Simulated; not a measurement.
# TaN: LDA, GGA and meta-GGA on one cell, part 2 of 2

Aim: hold the geometry of TaN and change the functional (LDA, PBEsol, r²SCAN), with LAPW and PAW, to see how pressure and electronic structure move. Some runs scale the volume too.

Several functionals; a database cell (COD). Earlier steps stand in the parts before.

## (11) r²SCAN, PAW

input.yaml reads:

```yaml
crystal:
  lattice:
    - [0.0, 2.179, 2.179]
    - [2.179, 0.0, 2.179]
    - [2.179, 2.179, 0.0]
  atoms:
    - { symbol: Ta, position: [0.5, 0.5, 0.5] }
    - { symbol: "N", position: [0.0, 0.0, 0.0] }
kpoints:
  mp_grid: { grid: [9, 9, 9] }
  band_path:
    path:
      - [0.0, 0.0, 0.0]
      - [0.5, 0.0, 0.5]
      - [0.625, 0.25, 0.625]
      - [0.375, 0.375, 0.75]
      - [0.0, 0.0, 0.0]
      - [0.5, 0.5, 0.5]
      - [0.5, 0.25, 0.75]
      - [0.5, 0.0, 0.5]
    npoints: 5
scf:
  occupations: { method: fermi_dirac, width: 0.02 }
hamiltonian:
  xc: r2scan
  pseudopotentials: { kind: paw }
output:
  forces: true
  stress: true
  eigenvalues: true
  efg: { contact_densities: true }
```

Output, cut to the lines that bear on the results:

```text
Ta: output.efg is read without spin–orbit coupling, which moves field gradients at and beside such atoms by some per cent and up to a factor of two; PAW files take it under magnetization.noncollinear and magnetization.spin_orbit
[...]
Pseudopotentials: kind: paw
Pseudopotential: Ta, paw, valence charge 13, recommended cutoff 500 eV (meta_gga)
Pseudopotential: N, paw, valence charge 5, recommended cutoff 500 eV (meta_gga)
Functional definition: r2SCAN
[...]
Crystal: 2 atoms, lattice volume = 20.692 Å³
Basis set: ecut = 500 eV, 531 PW (Γ), exchange–correlation on 96×96×96 points (64 copies of the dense FFT grid, shifted against one another)
Bands: 13, of which v1, the nominal top of the filled ones, is band 9 counted from 1 (8 counted from 0)
Symmetry: 48 space group operations
Space group: Fm-3m (ITA 225), of the structure as read, at distance tolerance 2.7e-5 Å
k-points: 35 of 729
[...]
--- Forces (eV/Å), atoms counted from 1 ---
  atom   1  Ta     0.00000000    -0.00000000    -0.00000000
  atom   2  N     -0.00000000     0.00000000     0.00000000
[...]
--- Stress (GPa, compression-positive) ---
        9.682808       0.000000       0.000000
        0.000000       9.682808       0.000000
        0.000000       0.000000       9.682808
  P = ⅓ Tr σ = 9.6828 GPa (96.828 kbar)
--- PAW observables at the nuclei: V_zz in 10²¹ V/m², potentials from the cell's mean, atoms counted from 1 ---
  atom   1  Ta V_zz =    -0.000000   η = 0.0000   by run symmetry: forbidden
            electrostatic potential = -14502.459521 V   contact ρ = 8150625.076508 e/Å³
  atom   2  N  V_zz =    +0.000000   η = 0.0000   by run symmetry: forbidden
            electrostatic potential = -530.897043 V   contact ρ = 1410.245891 e/Å³
--- Band table (eV; the first three rows and the last of 35) ---
  k-point 0: bands = ["-49.0355", "-14.6137", "-14.6137", "-14.6137", "2.1992", "18.1836", "18.1836", "18.1836", "20.1855", "20.1855", "20.1855", "22.5967", "22.5967"]
[...]
```

It took 6 s on 1 thread, shared host.

Result: pressure 9.68 GPa; no gap.

## (12) r²SCAN, LAPW, volume × 0.96

input.yaml reads:

```yaml
crystal:
  lattice:
    - [0.0, 2.149550444, 2.149550444]
    - [2.149550444, 0.0, 2.149550444]
    - [2.149550444, 2.149550444, 0.0]
  atoms:
    - { symbol: Ta, position: [0.5, 0.5, 0.5] }
    - { symbol: "N", position: [0.0, 0.0, 0.0] }
kpoints:
  mp_grid: { grid: [9, 9, 9] }
scf:
  occupations: { method: fermi_dirac, width: 0.02 }
hamiltonian:
  xc: r2scan
  pseudopotentials: { kind: all_electron, lapw: { basis_error: 0.0005 } }
output:
  forces: true
  stress: true
  eigenvalues: true
```

Output, cut to the lines that bear on the results:

```text
LAPW: plane waves up to 10.362 Å⁻¹, error target 5.0e-4 eV per atom; small_component_spin mean_spin; N in spheres of 0.908 Å, 7 of its electrons in bands, Dirac shells []; Ta in spheres of 1.241 Å, 45 of its electrons in bands, Dirac shells []
[...]
[... 4 set-up lines as earlier in the session ...]
[...]
Crystal: 2 atoms, lattice volume = 19.864 Å³
Basis set: ecut = 409.0713246359254 eV, 339 PW (Γ), exchange–correlation at level 3
Bands: 32, of which v1, the nominal top of the filled ones, is band 26 counted from 1 (25 counted from 0)
[... 2 set-up lines as earlier in the session ...]
k-points: 35 of 729
[...]
the basis was enlarged: its passes take 7.9 MiB over the memory plan, 1 of 1 planned eigensolver slots
[...]
SCF iter   9: F=-426108.378412 eV  HF=-426108.378412 eV  |F-HF|=3.49e-10  |Δ(HF+E_count)|=   9.07e-8  Δρ=1.86e-6  dr2=4.04e-10  dr2_τ=4.59e-9  ethr=6.78e-11  ⟨swp⟩=3.0  Hψ=3590  notcnv=0
[...]
SCF converged after 9 iterations
Free energy (F): -426108.378412 eV
[...]
E sigma→0 (E₀):  -426108.377932 eV
Entropy (-TS):   -0.000959 eV (-0.479 meV/atom)
Fermi energy:    28.942334 eV
[...]
--- Forces (eV/Å), atoms counted from 1 ---
  atom   1  Ta    -0.00000000     0.00000000     0.00000000
  atom   2  N      0.00000000     0.00000000    -0.00000000
[...]
--- Stress (GPa, compression-positive) ---
       26.997812       0.000000       0.000000
        0.000000      26.997812      -0.000000
        0.000000      -0.000000      26.997812
  P = ⅓ Tr σ = 26.9978 GPa (269.978 kbar)
--- Band table (eV; the first three rows and the last of 35) ---
[...]
```

Wall time 20 s (1 thread, shared host).

This run gives: pressure 27.00 GPa; no gap.

## (13) r²SCAN, PAW, volume × 0.96

input.yaml: that of step 12 with these lines changed.

```diff
@@ -14,3 +14,3 @@
   xc: r2scan
-  pseudopotentials: { kind: all_electron, lapw: { basis_error: 0.0005 } }
+  pseudopotentials: { kind: paw }
 output:
@@ -19 +19,2 @@
   eigenvalues: true
+  efg: { contact_densities: true }
```

Output, cut to the lines that bear on the results:

```text
Ta: output.efg is read without spin–orbit coupling, which moves field gradients at and beside such atoms by some per cent and up to a factor of two; PAW files take it under magnetization.noncollinear and magnetization.spin_orbit
[...]
[... 4 set-up lines as earlier in the session ...]
[...]
Crystal: 2 atoms, lattice volume = 19.864 Å³
Basis set: ecut = 500 eV, 531 PW (Γ), exchange–correlation on 96×96×96 points (64 copies of the dense FFT grid, shifted against one another)
Bands: 13, of which v1, the nominal top of the filled ones, is band 9 counted from 1 (8 counted from 0)
[... 2 set-up lines as earlier in the session ...]
k-points: 35 of 729
[...]
--- Forces (eV/Å), atoms counted from 1 ---
  atom   1  Ta     0.00000000    -0.00000000     0.00000000
  atom   2  N     -0.00000000     0.00000000    -0.00000000
[...]
--- Stress (GPa, compression-positive) ---
       27.217860      -0.000000      -0.000000
       -0.000000      27.217860      -0.000000
        0.000000       0.000000      27.217860
  P = ⅓ Tr σ = 27.2179 GPa (272.179 kbar)
--- PAW observables at the nuclei: V_zz in 10²¹ V/m², potentials from the cell's mean, atoms counted from 1 ---
  atom   1  Ta V_zz =    -0.000000   η = 0.0000   by run symmetry: forbidden
            electrostatic potential = -14503.918055 V   contact ρ = 8150634.098428 e/Å³
  atom   2  N  V_zz =    -0.000000   η = 0.0000   by run symmetry: forbidden
            electrostatic potential = -532.174751 V   contact ρ = 1410.171680 e/Å³
--- Band table (eV; the first three rows and the last of 35) ---
  k-point 0: bands = ["-47.9817", "-13.5423", "-13.5423", "-13.5423", "2.8472", "19.0517", "19.0517", "19.0517", "21.0550", "21.0550", "21.0550", "23.5951", "23.5951"]
[...]
```

Wall time 4.1 s (1 thread, shared host).

Result: pressure 27.22 GPa; no gap.

## (14) Functionals side by side

```
                        run  pressure (GPa)  SCF cycles, all passes
                  LDA, LAPW           -2.64                       8
                   LDA, PAW           -2.58                       6
   LDA, LAPW, volume × 0.96           13.51                       8
    LDA, PAW, volume × 0.96           13.74                       6
               PBEsol, LAPW            4.30                       8
                PBEsol, PAW            4.34                       6
PBEsol, LAPW, volume × 1.04           -9.13                       8
 PBEsol, PAW, volume × 1.04           -9.20                       6
               r²SCAN, LAPW            9.64                       9
                r²SCAN, PAW            9.68                       8
r²SCAN, LAPW, volume × 0.96           27.00                       9
 r²SCAN, PAW, volume × 0.96           27.22                       7
```

## (15) Results

The summary covers parts 1 to 2.

| quantity | value |
| --- | --- |
| pressure, LDA (LAPW) | -2.64 GPa |
| pressure, PBEsol (LAPW) | 4.30 GPa |
| pressure, r²SCAN (LAPW) | 9.64 GPa |
| pressure, LDA, LAPW, volume × 0.96 | 13.51 GPa |
| pressure, PBEsol, LAPW, volume × 1.04 | -9.13 GPa |
| pressure, r²SCAN, LAPW, volume × 0.96 | 27.00 GPa |

What this shows: LAPW pressures run LDA (-2.6 GPa) < PBEsol (4.3 GPa) < r²SCAN (9.6 GPa); a lower pressure means a smaller equilibrium volume. A straight line through the two LDA volumes puts zero pressure near 10.28 Å³/atom. A straight line through the two PBEsol volumes puts zero pressure near 10.48 Å³/atom. A straight line through the two r²SCAN volumes puts zero pressure near 10.58 Å³/atom. Over the pairs set side by side here (LDA, LDA, PBEsol, PBEsol, r²SCAN, r²SCAN), PAW stays within 0.23 GPa of LAPW. Spin-orbit coupling is left out, though the cell holds Ta; in elements this heavy it can shift bands and gaps by tenths of an eV.
